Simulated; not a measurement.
# Ge2Mo (I4/mmm): further runs

One crystal, Ge2Mo, is run at these levels: PBE; tasks: single point.

Program: an electronic-structure code. These are calculated values, not measurements. Logs are shortened: lines on timing, memory, paths and dates and some standing lists are left out, and cuts for length are marked.

## 1. The crystal as given

It takes space group I4/mmm (No. 139, tetragonal). Conventional cell: a = 3.320 Å, b = 3.320 Å, c = 8.186 Å, α = 90.00°, β = 90.00°, γ = 90.00°. Around Mo (site symmetry 4/mmm) lie 10 Ge at 2.70 to 2.77 Å. Ge (site symmetry 4mm) has 5 Ge at 2.65 to 2.76 Å and 5 Mo at 2.70 to 2.77 Å as nearest neighbours.

The cell comes from a database or a generator and needn't be the stable form of this composition.

## 2. Single point, PBE

File input.yaml:

```yaml
crystal:
  lattice:
    - [-1.6600964644, 1.6600964644, 4.0931896642]
    - [1.6600964644, -1.6600964644, 4.0931896642]
    - [1.6600964644, 1.6600964644, -4.0931896642]
  atoms:
    - { symbol: Mo, position: [0.0, 0.0, 0.0] }
    - { symbol: Ge, position: [0.33832571, 0.33832571, 0.0] }
    - { symbol: Ge, position: [0.66167429, 0.66167429, 0.0] }
hamiltonian:
  xc: pbe
  pseudopotentials: { kind: paw }
kpoints:
  mp_grid: { grid: [11, 11, 11] }
scf:
  occupations: { method: gaussian, width: 0.013 }
output:
  forces: true
  stress: true
  eigenvalues: true
```

Potentials or basis: built-in PAW.

Launch:

```sh
$ dft run input.yaml --threads 2 --pin off --max-ram 5632MiB --backend cpu --events-out ev --progress --plain --runs-dir out
```

Standard output:

```text
Warning: RAYON_NUM_THREADS=2 ignored (pool sized by the plan → 2); use --threads N
basis.fft_grid_basis auto: the FFT boxes are laid along the combinations [[1, 0, 1], [0, 1, 1], [0, 0, 1]] of the cell's own vectors, 3.320, 3.320 and 4.719 Å long. The dense box has 24×24×32 points. Along the cell's own vectors, as sized, it would have 32×32×32, 1.78 times as many. Of the 16 symmetry operations that the crystal satisfies within crystal.symmetry.tolerance (time reversal apart; of a slab, those that keep its plane) the dense box along the cell's own vectors carries 16, and the one as laid loses 12 of those. basis.fft_grid_basis: typed keeps the cell's own vectors: state it where this run's energies or levels are differenced outside the engine with another run's, or held beside a run that keeps those vectors.
Engine: dft, aarch64-unknown-linux-gnu
Pseudopotentials: kind: paw
Pseudopotential: Mo, paw, valence charge 14, recommended cutoff 420 eV (normal), Mo.paw
Pseudopotential: Ge, paw, valence charge 14, recommended cutoff 420 eV (normal), Ge.paw
Functional definition: PBE
  parameter kappa = 0.804
  parameter beta = 0.06672455060314922
  exchange = pbe_x(kappa = kappa, mu = beta*pi^2/3)
  correlation = pbe_c(beta = beta)
Crystal: 3 atoms, lattice volume = 45.122 Å³
Basis set: ecut = 420 eV, 897 PW (Γ), FFT grids on a1+a3, a2+a3, a3, exchange–correlation on 48×48×64 points (8 copies of the dense FFT grid, shifted against one another)
Bands: 26, of which v1, the nominal top of the filled ones, is band 21 counted from 1 (20 counted from 0)
Symmetry: 16 space group operations
Space group: I4/mmm (ITA 139), of the structure as read, at distance tolerance 3.6e-5 Å
k-points: 126 of 1331
Non-local potential: Mo, projectors of the file, l = 0: 3, l = 1: 2, l = 2: 2, l = 3: 1
Non-local potential: Ge, projectors of the file, l = 0: 2, l = 1: 2, l = 2: 3, l = 3: 1
PAW form: soft (Blöchl's): semilocal exchange-correlation on the pseudo side does not see the compensation charge
PAW one-centre angular grid: Mo, 590 points (default); XC on 64 Gauss nodes
PAW one-centre angular grid: Ge, 590 points (default); XC on 64 Gauss nodes
Initial density: superposition of atomic densities (neutral atoms: chi_scale 0, normalization atom), corrected by the library's trained network
Initial wavefunctions: pseudopotential atomic-orbital guess
Functional: x = pbe(κ = 0.804, μ = 0.2195149727645171), c = pbe(β = 0.06672455060314922)
SCF iter   1: F=—  HF=-13546.391256 eV  |F-HF|=—  |Δ(HF+E_count)|=         —  Δρ=3.19e-3  dr2=2.41e-3  ethr=1.77e-3  ⟨swp⟩=5.4  Hψ=13013  notcnv=0
preconditioner: auto → none  [insulator: Δε(μ)=0.018 eV  Ē_g=19.655 eV  σ=0.013 eV  W_gap=0.62  n_scr=14 (ndim 8)  ℏωp=32.2 eV  f_vac=0.000  D(μ)=1.03/eV (n_scr^D=2)  ε∞_Penn≈3.7]
SCF iter   2: F=—  HF=-13546.392764 eV  |F-HF|=—  |Δ(HF+E_count)|=   1.51e-3  Δρ=1.47e-3  dr2=3.32e-4  ethr=5.73e-6  ⟨swp⟩=2.0  Hψ=5659  notcnv=0  defer=113
SCF iter   3: F=—  HF=-13546.392993 eV  |F-HF|=—  |Δ(HF+E_count)|=   2.29e-4  Δρ=2.57e-4  dr2=1.32e-5  ethr=7.90e-7  ⟨swp⟩=2.9  Hψ=5847  notcnv=0  defer=113
SCF iter   4: F=—  HF=-13546.392978 eV  |F-HF|=—  |Δ(HF+E_count)|=   1.56e-5  Δρ=6.85e-5  dr2=5.93e-7  ethr=3.14e-8  ⟨swp⟩=2.0  Hψ=5282  notcnv=0  defer=113
iter 5 did not close the SCF: its close was put off for the readings that it lacked (scf_convergence_deferred on its scf_iter line)
SCF iter   5: F=-13546.392979 eV  HF=-13546.392979 eV  |F-HF|=2.00e-8  |Δ(HF+E_count)|=   8.51e-7  Δρ=1.08e-5  dr2=1.57e-8  ethr=1.41e-9  ⟨swp⟩=2.0  Hψ=5289  notcnv=0  defer=113
SCF iter   6: F=-13546.392979 eV  HF=-13546.392979 eV  |F-HF|=3.15e-10  |Δ(HF+E_count)|=   2.18e-8  Δρ=2.06e-6  dr2=6.96e-10  ethr=3.74e-11  ⟨swp⟩=4.7  Hψ=11179  notcnv=0
SCF 1 converged in 6 iterations: F = -13546.392979 eV  dr2 = 6.96e-10
SCF converged after 6 iterations
Free energy (F): -13546.392979 eV
Harris-Foulkes:  -13546.392979 eV  (|F-HF|=3.15e-10)
Internal energy: -13546.392900 eV  (E = F + TS)
E sigma→0 (E₀):  -13546.392939 eV
Entropy (-TS):   -0.000079 eV (-0.026 meV/atom)
Fermi energy:    17.053599 eV
--- Per-component energies (eV) ---
  E_band       = -173.717247
  E_kinetic    = 668.856826
  E_local      = -4655.648704  (includes V_loc(G=0)·N_el)
  E_nonlocal   = 981.397329
  E_hartree    = 1982.337162
  E_xc         = -337.274757
  E_vxc        = -361.980498  (∫ρ·V_xc dr)
  E_paw        = -7242.036782  (= ΣΔE_a)
  E_vpaw       = -771.017495  (= ΣTr[D̂ρ^β])
  E_aug_tail   = 0.000678  (compensation charges beyond the density's cutoff)
  E_ewald      = -4944.024653
  E_smearing   = -0.000079  (= −TS)
  E_closure    = -0.000000  (closes the sum)
  Σ components = -13546.392979   (vs F -13546.392979, Δ=0.00e0)
--- Forces (eV/Å), atoms counted from 1 ---
  atom   1  Mo     0.00000000     0.00000000    -0.00000000
  atom   2  Ge     0.00000000     0.00000000    -0.11432969
  atom   3  Ge    -0.00000000     0.00000000     0.11432969
  max |Σ_I F_I| component: 7.63e-17 eV/Å
--- Stress (GPa, compression-positive) ---
        3.136721       0.000000       0.000000
        0.000000       3.136721       0.000000
        0.000000       0.000000       5.241125
  P = ⅓ Tr σ = 3.8382 GPa (38.382 kbar)
--- Band table (eV; the first three rows and the last of 126) ---
  k-point 0: bands = ["-43.7897", "-17.9030", "-17.8715", "-17.8715", "-7.6443", "-7.6422", "-7.6258", "-7.5971", "-7.5971", "-7.5622", "-7.5571", "-7.5571", "-7.5562", "-7.5113", "3.5254", "11.1337", "12.4176", "14.4374", "14.7282", "14.7282", "17.4293", "19.8416", "20.6524", "20.6672", "20.6672", "21.9364"]
  k-point 1: bands = ["-43.7880", "-17.9001", "-17.8847", "-17.8832", "-7.6476", "-7.6368", "-7.6276", "-7.6011", "-7.5963", "-7.5652", "-7.5606", "-7.5569", "-7.5464", "-7.5087", "3.7635", "11.3407", "11.9962", "14.2694", "14.4869", "15.3585", "16.6556", "18.9396", "20.1204", "20.7158", "21.0542", "21.1887"]
  k-point 2: bands = ["-43.7833", "-17.9188", "-17.9146", "-17.8928", "-7.6642", "-7.6264", "-7.6256", "-7.6078", "-7.5907", "-7.5694", "-7.5672", "-7.5476", "-7.5379", "-7.5002", "4.4508", "11.3953", "11.7932", "13.2759", "14.6609", "15.1867", "16.0290", "18.3502", "20.0977", "20.6891", "20.8032", "21.0696"]
  k-point 125: bands = ["-43.7886", "-17.9123", "-17.8852", "-17.8703", "-7.7036", "-7.6525", "-7.6457", "-7.6379", "-7.6375", "-7.5479", "-7.5184", "-7.5179", "-7.5125", "-7.4922", "5.3644", "6.7796", "13.9759", "15.1472", "16.2459", "16.3542", "16.5740", "16.7425", "17.9523", "20.5783", "21.6356", "24.2842"]
```

Run time: 4.7 s. Hardware: 2 threads of Arm Neoverse V1, shared host; peak memory 0.4 GiB.

What came out:

```
Free energy            : -13546.3930 eV
Pressure               : 3.8 GPa
Largest force          : 0.114 eV/Å
Band gap on the k mesh : none (metal or under the smearing width)
```

Forces on the atoms (eV/Å):
```
Mo   0.000  0.000  0.000
Ge   0.000  0.000 -0.114
Ge   0.000  0.000  0.114
```

Levels at points of the mesh, in eV from the Fermi level:
| k point | band 17 | band 18 | band 19 | band 20 | band 21 | band 22 | band 23 | band 24 | band 25 | band 26 |
| --- | --- | --- | --- | --- | --- | --- | --- | --- | --- | --- |
| (0.00, 0.00, 0.00) | -4.64 | -2.62 | -2.33 | -2.33 | 0.38 | 2.79 | 3.60 | 3.61 | 3.61 | 4.88 |

## 3. Single point, PBE

Changes to input.yaml since step 2:

```diff
@@ -15,3 +15,3 @@
 scf:
-  occupations: { method: gaussian, width: 0.013 }
+  occupations: { method: gaussian, width: 0.014 }
 output:
```

Potentials or basis: built-in PAW.

Launch:

```sh
$ dft run input.yaml --threads 2 --pin off --max-ram 5632MiB --backend cpu --events-out ev --progress --plain --runs-dir out
```

Standard output:

```text
Warning: RAYON_NUM_THREADS=2 ignored (pool sized by the plan → 2); use --threads N
basis.fft_grid_basis auto: the FFT boxes are laid along the combinations [[1, 0, 1], [0, 1, 1], [0, 0, 1]] of the cell's own vectors, 3.320, 3.320 and 4.719 Å long. The dense box has 24×24×32 points. Along the cell's own vectors, as sized, it would have 32×32×32, 1.78 times as many. Of the 16 symmetry operations that the crystal satisfies within crystal.symmetry.tolerance (time reversal apart; of a slab, those that keep its plane) the dense box along the cell's own vectors carries 16, and the one as laid loses 12 of those. basis.fft_grid_basis: typed keeps the cell's own vectors: state it where this run's energies or levels are differenced outside the engine with another run's, or held beside a run that keeps those vectors.
[... 9 set-up lines as earlier in the session ...]
Crystal: 3 atoms, lattice volume = 45.122 Å³
Basis set: ecut = 420 eV, 897 PW (Γ), FFT grids on a1+a3, a2+a3, a3, exchange–correlation on 48×48×64 points (8 copies of the dense FFT grid, shifted against one another)
Bands: 26, of which v1, the nominal top of the filled ones, is band 21 counted from 1 (20 counted from 0)
[... 2 set-up lines as earlier in the session ...]
k-points: 126 of 1331
[... 31 lines left out ...]
  E_xc         = -337.274809
  E_vxc        = -361.980561  (∫ρ·V_xc dr)
  E_paw        = -7242.036773  (= ΣΔE_a)
  E_vpaw       = -771.017397  (= ΣTr[D̂ρ^β])
  E_aug_tail   = 0.000678  (compensation charges beyond the density's cutoff)
  E_ewald      = -4944.024653
  E_smearing   = -0.000092  (= −TS)
  E_closure    = 0.000000  (closes the sum)
  Σ components = -13546.392985   (vs F -13546.392985, Δ=0.00e0)
--- Forces (eV/Å), atoms counted from 1 ---
  atom   1  Mo     0.00000000     0.00000000    -0.00000000
  atom   2  Ge     0.00000000    -0.00000000    -0.11399564
  atom   3  Ge     0.00000000    -0.00000000     0.11399564
  max |Σ_I F_I| component: 1.04e-16 eV/Å
--- Stress (GPa, compression-positive) ---
        3.137583      -0.000000       0.000000
       -0.000000       3.137583       0.000000
        0.000000      -0.000000       5.240367
  P = ⅓ Tr σ = 3.8385 GPa (38.385 kbar)
--- Band table (eV; the first three rows and the last of 126) ---
  k-point 0: bands = ["-43.7897", "-17.9029", "-17.8714", "-17.8714", "-7.6443", "-7.6422", "-7.6258", "-7.5971", "-7.5971", "-7.5622", "-7.5571", "-7.5571", "-7.5562", "-7.5113", "3.5254", "11.1337", "12.4176", "14.4375", "14.7282", "14.7282", "17.4294", "19.8416", "20.6524", "20.6672", "20.6672", "21.9364"]
  k-point 1: bands = ["-43.7879", "-17.9001", "-17.8846", "-17.8832", "-7.6476", "-7.6368", "-7.6276", "-7.6011", "-7.5963", "-7.5652", "-7.5606", "-7.5569", "-7.5464", "-7.5087", "3.7635", "11.3408", "11.9962", "14.2694", "14.4870", "15.3585", "16.6557", "18.9396", "20.1204", "20.7158", "21.0542", "21.1887"]
  k-point 2: bands = ["-43.7833", "-17.9187", "-17.9145", "-17.8927", "-7.6642", "-7.6264", "-7.6256", "-7.6078", "-7.5907", "-7.5694", "-7.5673", "-7.5476", "-7.5380", "-7.5002", "4.4508", "11.3953", "11.7933", "13.2759", "14.6609", "15.1868", "16.0290", "18.3502", "20.0977", "20.6892", "20.8032", "21.0696"]
  k-point 125: bands = ["-43.7885", "-17.9123", "-17.8852", "-17.8702", "-7.7036", "-7.6525", "-7.6457", "-7.6380", "-7.6376", "-7.5479", "-7.5184", "-7.5179", "-7.5125", "-7.4922", "5.3644", "6.7796", "13.9759", "15.1472", "16.2460", "16.3542", "16.5740", "16.7425", "17.9523", "20.5783", "21.6356", "24.2842"]
```

Wall time 4.3 s (2 threads of Arm Neoverse V1, shared host); peak memory 0.4 GiB.

Results:

- Free energy: -13546.3930 eV
- Pressure: 3.8 GPa
- Largest force: 0.114 eV/Å
- Band gap on the k mesh: none (metal or under the smearing width)

Forces in eV/Å, atoms in the order of the input:
```
Mo   0.000  0.000  0.000
Ge   0.000  0.000 -0.114
Ge   0.000  0.000  0.114
```

Stress tensor (GPa, compression positive):
```
3.14 0.00 0.00
0.00 3.14 0.00
0.00 0.00 5.24
```
